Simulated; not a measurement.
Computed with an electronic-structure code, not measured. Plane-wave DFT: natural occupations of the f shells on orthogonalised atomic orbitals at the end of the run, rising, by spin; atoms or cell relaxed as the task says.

```
cell
1.0
     6.6200    6.6200   -6.6200
    -6.6200   -6.6200   -6.6200
    -6.6200    6.6200    6.6200
Ce Cd Te
1 15 16
Direct
  0.2500 0.7500 0.0000
  0.5066 0.4980 0.0001
  0.7500 0.2500 0.0000
  0.7500 0.7500 0.5000
  0.9979 0.7499 0.2565
  0.2500 0.4979 0.2566
  0.5021 0.2586 0.2520
  0.7587 0.0021 0.2521
  0.9979 0.0065 0.9999
  0.5066 0.7501 0.7480
  0.7413 0.4934 0.7434
  0.9934 0.4935 0.4914
  0.2500 0.2500 0.5000
  0.5021 0.0020 0.5086
  0.9934 0.2414 0.7435
  0.2500 0.0066 0.7479
  0.2500 0.4826 0.0000
  0.5008 0.2484 0.9999
  0.7484 0.0009 0.0001
  0.7516 0.5025 0.5016
  0.9992 0.4991 0.2475
  0.2500 0.2483 0.2509
  0.5174 0.0174 0.2674
  0.7484 0.7501 0.2509
  0.9826 0.7500 0.0000
  0.4974 0.4991 0.7491
  0.7516 0.2516 0.7525
  0.0026 0.2517 0.5017
  0.2500 0.0009 0.4983
  0.5008 0.7499 0.4984
  0.9992 0.9975 0.7491
  0.2500 0.7500 0.7326
```

Starting moments (μB): Ce 1; others 0.

| quantity | value |
| --- | --- |
| cell charge | 1 e |
| spin | collinear |
| scf start | searched state |
| lower state search | off |
| functional | PBE |
| wave cutoff | 420 eV |
| k mesh | 2, 2, 2 |
| k shift | 0.5, 0.5, 0.5 mesh steps |
| gaussian smearing | 0.02 eV |
| task | relax atoms |

```
hubbard element  hubbard shell  hubbard u eff (eV)
             Ce              f                   5
```

Results:

```json
{"shell atom": "1", "shell element": "Ce", "shell spin": "up", "shell occupation 1 (e)": "0", "shell occupation 2 (e)": "0", "shell occupation 3 (e)": "0", "shell occupation 4 (e)": "0.01", "shell occupation 5 (e)": "0.01", "shell occupation 6 (e)": "0.01", "shell occupation 7 (e)": "1"}
{"shell atom": "1", "shell element": "Ce", "shell spin": "down", "shell occupation 1 (e)": "0", "shell occupation 2 (e)": "0", "shell occupation 3 (e)": "0", "shell occupation 4 (e)": "0", "shell occupation 5 (e)": "0", "shell occupation 6 (e)": "0", "shell occupation 7 (e)": "0.01"}
```

Caveats: open f or d shells may hold a state above the lowest; the supercell is small; a known weakness of the program can leave open 4f or 5f shells on a higher state.

Cost: 5 timed runs behind this took 1.6 s to 5.2 min of wall time each (median 12 s), on 8 threads of Arm Neoverse V1. Of these: PBE cell relaxation (2 atoms), 2.1 s; PBE phonon run, 12 s; PBE single point (32 atoms), 26 s; PBE+U relaxation (32 atoms), 5.2 min. Launch command: `dft run input.yaml --threads 8 --pin off --max-ram 16384MiB --backend cpu --events-out ev --progress --plain --runs-dir out`. This isn't a like-for-like benchmark. The hosts were shared, and the program was a development build.
